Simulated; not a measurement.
# SnPbS2: band edges up the ladder, part 2 of 3

Aim: the gap, band edges and levels at named points of SnPbS2.

DFT PBEsol, scalar-relativistic, plane waves, PAW. Steps at another level of theory say so in their titles or inputs.

## 4. Second relaxation

The input, input.yaml:

```yaml
crystal:
  lattice:
    - [4.0635940591, 0.0, 0.0]
    - [0.0, 4.2230543735, 0.0]
    - [0.0, 0.0, 11.3514700519]
  atoms:
    - { symbol: Sn, position: [0.5, 0.3681223035, 0.3749405772] }
    - { symbol: Sn, position: [0.5, 0.6318776965, 0.8749405772] }
    - { symbol: Pb, position: [0.0, 0.1470444762, 0.6143968803] }
    - { symbol: Pb, position: [0.0, 0.8529555238, 0.1143968803] }
    - { symbol: S, position: [0.0, 0.2229512489, 0.8600970302] }
    - { symbol: S, position: [0.0, 0.7770487511, 0.3600970302] }
    - { symbol: S, position: [0.5, 0.3019693165, 0.1505665124] }
    - { symbol: S, position: [0.5, 0.6980306835, 0.6505665124] }
basis:
  ecutwfc: 420
kpoints:
  mp_grid: { grid: [8, 6, 4] }
hamiltonian:
  xc: pbesol
scf:
  occupations: { method: gaussian, width: 0.02 }
output:
  forces: true
  stress: true
  eigenvalues: true
  write_density: true
  write_potential: true
  elf: true
  volumetric_format: npy
relax:
  adjacent_minimum: "off"
  f_tol: 0.005
  max_steps: 80
  cell: { stress_tol: 0.05 }
```

Run with:

```console
dft run input.yaml --threads 8 --pin off --max-ram 22528MiB --backend cpu --events-out ev --progress --plain --runs-dir out
```

The log of the run:

```text
Warning: RAYON_NUM_THREADS=8 ignored (pool sized by the plan → 8); use --threads N
Engine: dft, x86_64-unknown-linux-gnu
Pseudopotentials: kind: paw
Pseudopotential: Sn, paw, valence charge 14, recommended cutoff 420 eV (normal), Sn.paw
Pseudopotential: Pb, paw, valence charge 14, recommended cutoff 420 eV (normal), Pb.paw
Pseudopotential: S, paw, valence charge 6, recommended cutoff 420 eV (normal), S.paw
Functional definition: PBEsol
  exchange = pbesol_x
  correlation = pbesol_c
Crystal: 8 atoms, lattice volume = 194.800 Å³
Basis set: ecut = 420 eV, 3799 PW (Γ), exchange–correlation on 60×60×160 points (8 copies of the dense FFT grid, shifted against one another)
Bands: 48, of which v1, the nominal top of the filled ones, is band 40 counted from 1 (39 counted from 0)
Symmetry: 4 space group operations
Space group: Pmc21 (ITA 26), of the structure as read, at distance tolerance 5.8e-5 Å
k-points: 60 of 192 (time reversal used)
Non-local potential: Sn, projectors of the file, l = 0: 2, l = 1: 2, l = 2: 2, l = 3: 2
Non-local potential: Pb, projectors of the file, l = 0: 2, l = 1: 2, l = 2: 2, l = 3: 2
Non-local potential: S, projectors of the file, l = 0: 2, l = 1: 2, l = 2: 2
PAW form: soft (Blöchl's): semilocal exchange-correlation on the pseudo side does not see the compensation charge
PAW frozen core: Sn, regenerated for the run's functional, and the local potential with it (the file was generated under x = pbe(κ = 0.804, μ = 0.2195149727645171), c = pbe(β = 0.06672455060314922))
PAW frozen core: Pb, regenerated for the run's functional, and the local potential with it (the file was generated under x = pbe(κ = 0.804, μ = 0.2195149727645171), c = pbe(β = 0.06672455060314922))
PAW frozen core: S, regenerated for the run's functional, and the local potential with it (the file was generated under x = pbe(κ = 0.804, μ = 0.2195149727645171), c = pbe(β = 0.06672455060314922))
PAW one-centre angular grid: Sn, 590 points (default); XC on 64 Gauss nodes
PAW one-centre angular grid: Pb, 590 points (default); XC on 64 Gauss nodes
PAW one-centre angular grid: S, 110 points (default); XC on 64 Gauss nodes
Initial density: superposition of atomic densities (neutral atoms: chi_scale 0, normalization atom), corrected by the library's trained network
Initial wavefunctions: pseudopotential atomic-orbital guess
Functional: x = pbesol(κ = 0.804, μ = 0.12345679012345678), c = pbesol(β = 0.046)
SCF iter   1: F=—  HF=-38953.094218 eV  |F-HF|=—  |Δ(HF+E_count)|=         —  Δρ=5.19e-3  dr2=9.57e-2  ethr=1.77e-3  ⟨swp⟩=8.0  Hψ=12868  notcnv=0
preconditioner: auto → Resta (q_TF=auto, 2.352 Å⁻¹)  ε∞=3.5  [insulator: Δε(μ)=0.735 eV  Ē_g=15.077 eV  σ=0.020 eV  W_gap=1.00  n_scr=48 (ndim 8)  ℏωp=23.8 eV  f_vac=0.000  D(μ)=0.00/eV (n_scr^D=0)  ε∞_Penn≈3.5]
SCF iter   2: F=—  HF=-38953.067433 eV  |F-HF|=—  |Δ(HF+E_count)|=   2.68e-2  Δρ=1.55e-3  dr2=5.32e-3  ethr=1.20e-4  ⟨swp⟩=2.2  Hψ=4293  notcnv=0  defer=175
SCF iter   3: F=—  HF=-38953.066224 eV  |F-HF|=—  |Δ(HF+E_count)|=   1.21e-3  Δρ=5.61e-4  dr2=6.13e-4  ethr=6.65e-6  ⟨swp⟩=2.2  Hψ=5037  notcnv=0  defer=175
SCF iter   4: F=—  HF=-38953.066228 eV  |F-HF|=—  |Δ(HF+E_count)|=   3.75e-6  Δρ=1.67e-4  dr2=6.05e-5  ethr=7.66e-7  ⟨swp⟩=2.0  Hψ=4290  notcnv=0  defer=175
SCF iter   5: F=—  HF=-38953.066336 eV  |F-HF|=—  |Δ(HF+E_count)|=   1.08e-4  Δρ=3.04e-5  dr2=1.61e-6  ethr=7.56e-8  ⟨swp⟩=2.4  Hψ=5133  notcnv=0  defer=175
SCF iter   6: F=—  HF=-38953.066337 eV  |F-HF|=—  |Δ(HF+E_count)|=   9.63e-7  Δρ=7.75e-6  dr2=1.15e-7  ethr=2.01e-9  ⟨swp⟩=2.0  Hψ=5094  notcnv=0  defer=175
SCF iter   7: F=-38953.066337 eV  HF=-38953.066337 eV  |F-HF|=2.68e-9  |Δ(HF+E_count)|=   9.21e-8  Δρ=1.91e-6  dr2=9.00e-9  ethr=1.25e-10  ⟨swp⟩=14.6  Hψ=20655  notcnv=0
SCF 1 converged in 7 iterations: F = -38953.066337 eV  dr2 = 9.00e-9
relax step   1: F+E_penalty+E_count = -38953.06633749 eV  Δ(F+E_penalty+E_count) = +0.000e0 eV  max|allowed force component| = 4.081e-3 eV/Å  Δτ_max = 0.0000 Å  P = -0.013 GPa  Ω = 194.800 Å³  (7 SCF iters, dr2 threshold 1.00e-7 eV, accepted)
Initial density: handed on by an earlier stage of this run
Initial wavefunctions: pseudopotential atomic-orbital guess (no wavefunctions were taken with the density)
iter 1 solved again at ethr=3.82e-7 eV; its pass at ethr=3.10e-3 eV (dr2=3.05e-4 eV) is discarded
SCF iter   1: F=—  HF=-38953.066241 eV  |F-HF|=—  |Δ(HF+E_count)|=         —  Δρ=2.80e-6  dr2=1.36e-8  ethr=3.82e-7  ⟨swp⟩=3.2  Hψ=20281  notcnv=0
eigensolver tolerance schedule: the retry pair's looser diagonalisation over-reported the residual by 22431.77 of it (diagonalisation noise at an unbounded share of the residual, at the tolerance the schedule requests for it); recorded, not acted on — ethr = c·dr2/N_el stays at c = 1.0e-1
preconditioner: auto → Resta (q_TF=auto, 2.352 Å⁻¹)  ε∞=3.5  [insulator: Δε(μ)=0.762 eV  Ē_g=15.103 eV  σ=0.020 eV  W_gap=1.00  n_scr=48 (ndim 8)  ℏωp=23.8 eV  f_vac=0.000  D(μ)=0.00/eV (n_scr^D=0)  ε∞_Penn≈3.5]
SCF iter   2: F=—  HF=-38953.066337 eV  |F-HF|=—  |Δ(HF+E_count)|=   9.67e-5  Δρ=1.29e-6  dr2=2.85e-9  ethr=1.70e-11  ⟨swp⟩=3.9  Hψ=8244  notcnv=0
SCF iter   3: F=—  HF=-38953.066337 eV  |F-HF|=—  |Δ(HF+E_count)|=  3.64e-11  Δρ=7.08e-7  dr2=9.03e-10  ethr=3.56e-12  ⟨swp⟩=2.0  Hψ=4666  notcnv=0
SCF iter   4: F=-38953.066337 eV  HF=-38953.066337 eV  |F-HF|=5.09e-11  |Δ(HF+E_count)|=  5.46e-10  Δρ=1.75e-7  dr2=7.57e-11  ethr=1.00e-12  ⟨swp⟩=5.6  Hψ=15510  notcnv=0
SCF 2 converged in 4 iterations: F = -38953.066337 eV  dr2 = 7.57e-11
relax step   2: F+E_penalty+E_count = -38953.06633750 eV  Δ(F+E_penalty+E_count) = -4.104e-9 eV  max|allowed force component| = 4.082e-3 eV/Å  Δτ_max = 0.0000 Å  P = -0.013 GPa  Ω = 194.800 Å³  stress off target by 3.41e-2 GPa  SCF on the basis re-selected at this cell (its energy is not comparable with the rows above)  (4 SCF iters)
basis re-selected at this cell: Δ(F+E_penalty+E_count) = -4.104e-9 eV, ΔP = -0.000 GPa vs the last step (what re-selecting the basis moved, of the pressure what is left beyond the Pulay correction that the steps carried, after the strain that the cell walked since its last selection, with what the two solves' SCF thresholds leave and, on support functions, any second-order correction that the steps lacked; it is no measure of the basis error at this ecutwfc). This SCF's stress stands 3.41e-2 GPa from its target on what of the cell is left free (relax.cell.stress_tol is 5.00e-2 GPa) and its largest allowed force component is 4.08e-3 eV/Å (relax.f_tol is 5.00e-3 eV/Å): within both
SCF converged after 4 iterations
Free energy (F): -38953.066337 eV
Harris-Foulkes:  -38953.066337 eV  (|F-HF|=5.09e-11)
Internal energy: -38953.066337 eV  (E = F + TS)
E sigma→0 (E₀):  -38953.066337 eV
Fermi energy:    8.876452 eV
--- Per-component energies (eV) ---
  E_band       = -292.186270
  E_kinetic    = 1373.235051
  E_local      = -4511.000997  (includes V_loc(G=0)·N_el)
  E_nonlocal   = 758.012178
  E_hartree    = 2142.702029
  E_xc         = -1582.779784
  E_vxc        = -810.320145  (∫ρ·V_xc dr)
  E_paw        = -30970.859169  (= ΣΔE_a)
  E_vpaw       = -1387.516709  (= ΣTr[D̂ρ^β])
  E_aug_tail   = 0.000098  (compensation charges beyond the density's cutoff)
  E_ewald      = -6163.317452
  E_core_change = 0.941710  (= ΣΔE_core)
  E_smearing   = -0.000000  (= −TS)
  E_closure    = 0.000000  (closes the sum)
  Σ components = -38953.066337   (vs F -38953.066337, Δ=0.00e0)
--- Forces (eV/Å), atoms counted from 1 ---
  atom   1  Sn    -0.00000000    -0.00075164    -0.00405814
  atom   2  Sn     0.00000000     0.00075164    -0.00405814
  atom   3  Pb     0.00000000    -0.00018945     0.00263754
  atom   4  Pb    -0.00000000     0.00018945     0.00263754
  atom   5  S     -0.00000000    -0.00408185    -0.00242642
  atom   6  S      0.00000000     0.00408185    -0.00242642
  atom   7  S      0.00000000    -0.00092162     0.00384618
  atom   8  S     -0.00000000     0.00092162     0.00384618
  max |Σ_I F_I| component: 1.70e-6 eV/Å
--- Stress (GPa, compression-positive) ---
        0.004642      -0.000000       0.000000
       -0.000000      -0.010041      -0.000000
        0.000000      -0.000000      -0.034106
  P = ⅓ Tr σ = -0.0132 GPa (-0.132 kbar)
--- Band table (eV; the first three rows and the last of 60) ---
  k-point 0: bands = ["-12.6012", "-12.6000", "-12.5861", "-12.5861", "-12.5768", "-12.5754", "-12.5372", "-12.5371", "-12.5271", "-12.5271", "-8.2132", "-8.2015", "-8.1566", "-8.1566", "-8.1219", "-8.1217", "-8.1057", "-8.1043", "-8.1030", "-8.1028", "-5.2758", "-4.8740", "-4.0067", "-3.3590", "0.7603", "1.4303", "3.1559", "3.3387", "3.6407", "4.9855", "5.0975", "5.1727", "5.4353", "5.6665", "6.0728", "6.4707", "6.6413", "6.8988", "7.6610", "7.7648", "9.3539", "11.4768", "11.6569", "12.3255", "12.4496", "12.5190", "13.1495", "13.5614"]
  k-point 1: bands = ["-12.6010", "-12.6002", "-12.5861", "-12.5861", "-12.5766", "-12.5756", "-12.5372", "-12.5371", "-12.5271", "-12.5271", "-8.2115", "-8.2032", "-8.1566", "-8.1566", "-8.1219", "-8.1217", "-8.1055", "-8.1045", "-8.1029", "-8.1028", "-5.2344", "-4.9622", "-3.8833", "-3.4372", "0.8209", "1.2673", "3.2962", "3.3432", "3.8244", "4.9882", "5.0309", "5.1927", "5.3317", "5.6693", "6.1936", "6.3871", "6.4842", "6.5782", "7.6982", "7.7684", "10.0426", "11.4164", "11.5873", "12.2743", "12.5338", "12.6593", "13.0376", "13.1775"]
  k-point 2: bands = ["-12.6006", "-12.6006", "-12.5861", "-12.5861", "-12.5761", "-12.5761", "-12.5371", "-12.5371", "-12.5271", "-12.5271", "-8.2073", "-8.2073", "-8.1566", "-8.1566", "-8.1218", "-8.1218", "-8.1050", "-8.1050", "-8.1029", "-8.1029", "-5.1180", "-5.1180", "-3.6413", "-3.6413", "1.0016", "1.0016", "3.3499", "3.3499", "4.4404", "4.4404", "5.1584", "5.1584", "5.4537", "5.4537", "6.2564", "6.2564", "6.4086", "6.4086", "7.7524", "7.7524", "11.1546", "11.1546", "11.6498", "11.6498", "12.7828", "12.7828", "12.9111", "12.9111"]
  k-point 59: bands = ["-12.6176", "-12.6176", "-12.5752", "-12.5752", "-12.5574", "-12.5574", "-12.5463", "-12.5463", "-12.5245", "-12.5245", "-8.2639", "-8.2639", "-8.1417", "-8.1417", "-8.1290", "-8.1290", "-8.1134", "-8.1134", "-8.0693", "-8.0693", "-3.5351", "-3.5351", "-3.4923", "-3.4923", "0.8152", "0.8152", "1.8298", "1.8298", "3.5682", "3.5682", "3.7340", "3.7340", "4.6033", "4.6033", "4.6832", "4.6832", "6.6719", "6.6719", "6.7722", "6.7722", "11.1135", "11.1135", "11.3588", "11.3588", "13.1891", "13.1891", "13.3604", "13.3604"]
--- Relaxed structure (1 steps of the walk, 1 accepted, 1 SCFs on fresh bases) ---
  F+E_penalty+E_count = -38953.06633750 eV   max|allowed force component| = 4.082e-3 eV/Å   (the final SCF, on the basis selected at the relaxed cell)
  cell:  # Å, volume = 194.8001 Å³
    - [4.0635940591, 0.0, 0.0]
    - [0.0, 4.2230543735, 0.0]
    - [0.0, 0.0, 11.3514700519]
  atoms:
    - { symbol: Sn, position: [0.5, 0.3681223035, 0.37494057720000007] }
    - { symbol: Sn, position: [0.5, 0.6318776965, 0.8749405772000001] }
    - { symbol: Pb, position: [0.0, 0.1470444762, 0.6143968803000001] }
    - { symbol: Pb, position: [0.0, 0.8529555238, 0.11439688030000003] }
    - { symbol: S, position: [0.0, 0.2229512489, 0.8600970302000002] }
    - { symbol: S, position: [0.0, 0.7770487511, 0.36009703020000006] }
    - { symbol: S, position: [0.5, 0.3019693165, 0.15056651240000002] }
    - { symbol: S, position: [0.5, 0.6980306835, 0.6505665124000001] }
```

Run time: 15 s. Hardware: 8 threads of Intel Xeon Platinum 8259CL at 2.50GHz (Skylake/Cascade Lake), shared host; peak memory 1 GiB.

Step by step:

```csv
step,E - E(step 1) (eV/cell),largest force component (eV/Å),pressure (GPa),volume (Å³)
1,0.0000,0.0041,-0.01,194.80
2,0.0000,0.0041,-0.01,194.80
```

Step 1 is the start. Step 2 repeats the geometry before it on a plane-wave basis chosen anew for that cell, so its energy need not be comparable with the rows above.

|  | before | after | change |
| --- | --- | --- | --- |
| a (Å) | 4.064 | 4.064 | 0.0 % |
| b (Å) | 4.223 | 4.223 | 0.0 % |
| c (Å) | 11.351 | 11.351 | 0.0 % |
| volume (Å³/atom) | 24.35 | 24.35 | 0.0 % |
| shortest distance (Å) | 2.562 | 2.562 | 0.0 % |
| space group (0.01 Å) | Pmc2_1 | Pmc2_1 | same |

Forces and stress were held to the start's 4 operations: a distortion of lower symmetry was not tested.

Density in a lattice plane of the grid's cell (edges 4.22 and 11.35 Å, at 0.000 of the third edge), which holds Pb and S.

Values in e/Å³, 12 rows by 6 columns:
```
0.34 1.04 0.83 0.19 0.06 0.07
0.51 0.89 1.05 0.27 0.06 0.07
0.14 0.34 0.24 0.07 0.03 0.04
1.17 3.24 0.71 0.08 0.05 0.13
2.15 6.28 1.24 0.10 0.04 0.16
0.16 0.24 0.12 0.05 0.07 0.10
0.33 0.07 0.06 0.19 0.83 1.03
0.51 0.07 0.06 0.28 1.07 0.91
0.14 0.04 0.03 0.07 0.24 0.34
1.20 0.13 0.05 0.08 0.73 3.34
2.17 0.16 0.04 0.10 1.25 6.32
0.15 0.10 0.07 0.05 0.11 0.22
```
Columns run along the first of these edges and rows up along the second, over one cell in 6 and 12 even steps from the bottom left corner. Atoms in the plane (fractional): Pb at (0.15, 0.61), Pb at (0.85, 0.11), S at (0.22, 0.86), S at (0.78, 0.36).

ELF in the same plane.

Ten even steps from '0' (0.00) to '9' (0.87):
```
49972001
99696103
96087104
89996102
25641000
33320001
40241002
30152003
54441002
23420121
41002799
93016969
94017805
82016999
20001465
31000233
42001420
33002510
52001454
21210243
```
Columns run along the first of these edges and rows up along the second, over one cell in 8 and 20 even steps from the bottom left corner. Atoms in the plane (fractional): Pb at (0.15, 0.61), Pb at (0.85, 0.11), S at (0.22, 0.86), S at (0.78, 0.36).

Both are smooth fields of the valence electrons: close to the nuclei they are not physical.

Outside the cores ELF peaks at 0.90 in the shell around S, 0.8 Å from S; 0.63 beside Sn, off the lines to its neighbours, 1.4 Å from Sn.

## 5. Band edges over the whole zone

Changes to input.yaml since step 4:

```diff
@@ -18,2 +18,3 @@
   mp_grid: { grid: [8, 6, 4] }
+  band_path: { path: [VBM, CBM], npoints: 2 }
 hamiltonian:
@@ -26,10 +27 @@
   eigenvalues: true
-  write_density: true
-  write_potential: true
-  elf: true
-  volumetric_format: npy
-relax:
-  adjacent_minimum: "off"
-  f_tol: 0.005
-  max_steps: 80
-  cell: { stress_tol: 0.05 }
```

Run with:

```console
dft run input.yaml --threads 8 --pin off --max-ram 22528MiB --backend cpu --events-out ev --progress --plain --runs-dir out
```

The log of the run, shortened:

```text
Warning: RAYON_NUM_THREADS=8 ignored (pool sized by the plan → 8); use --threads N
[...]
[... 5 set-up lines as earlier in the session ...]
[...]
Crystal: 8 atoms, lattice volume = 194.800 Å³
[...]
  atom   5  S     -0.00000000    -0.00408050    -0.00242808
  atom   6  S      0.00000000     0.00408050    -0.00242808
  atom   7  S      0.00000000    -0.00091856     0.00384777
  atom   8  S     -0.00000000     0.00091856     0.00384777
[...]
--- Stress (GPa, compression-positive) ---
        0.004643      -0.000000       0.000000
       -0.000000      -0.010034      -0.000000
        0.000000      -0.000000      -0.034101
  P = ⅓ Tr σ = -0.0132 GPa (-0.132 kbar)
--- Band table (eV; the first three rows and the last of 60) ---
[...]
```

It took 26 s on 8 threads of Intel Xeon Platinum 8259CL at 2.50GHz (Skylake/Cascade Lake), shared host; peak memory 1 GiB.

(Continued in part 3 of 3.)
